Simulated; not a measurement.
Runs of the program on NbRu. It takes space group C2/m (No. 12, monoclinic). Conventional cell: a = 4.658 Å, b = 3.274 Å, c = 4.237 Å, α = 90.00°, β = 90.20°, γ = 90.00°. Ru (site symmetry 2/m) has 4 Nb at 2.68 Å and 4 Ru at 2.85 Å as nearest neighbours. Nb (site symmetry 2/m) has 4 Ru at 2.68 Å and 4 Nb at 2.85 Å as nearest neighbours. The cell comes from a database or a generator and needn't be the stable form of this composition.

```csv
task,level,cell,points for each segment of the path,gap on the mesh (eV),pressure (GPa),relaxed volume (Å³/atom)
band structure,PBEsol,as given,14,none,(b),-
relaxation of cell and atoms,PBEsol+D4,relaxed,-,none,0.0,15.27
relaxation of cell and atoms,PBEsol,relaxed,-,none,0.0,15.42
relaxation of cell and atoms,PBEsol+D3(BJ)-ATM,relaxed,-,none,0.0,15.08
relaxation of cell and atoms,PBEsol+D3(BJ),relaxed,-,none,0.0,(a)
```

Alike in all rows: potentials or basis built-in PAW; no spin polarisation; k mesh 10 × 10 × 6; cutoff (eV) 420; smearing fermi-dirac 0.05 eV.

Q: Fill in the values left out.

A: (a) 14.98; (b) -10.2.

Caveats: the PAW data sets come from PBE, with cores solved anew for the run's functional, which leaves a small shift of forces and pressure; the plane-wave basis is chosen anew once the cell has moved, so the energies of steps on either side of that aren't comparable (some runs); pairwise dispersion overbinds metals, which lowers pressure and volume (some runs).

A k mesh can miss the band edges, and the runs leave out spin-orbit coupling on Nb, Ru.

A gap of «none» marks a metal or a gap under the smearing width.

Run times: 5 timed runs behind this (inputs of 2 atoms) needed 11 to 49 s of wall time each (median 46 s), on 2 threads of Intel Xeon at 2.5 GHz (Skylake/Cascade Lake). For example: PBEsol band structure, 11 s; PBEsol+D4 cell relaxation, 46 s; PBEsol+D3(BJ) cell relaxation, 46 s; PBEsol cell relaxation, 49 s. Each time covers all that its run computed. The hosts were shared, and the program was a development build.
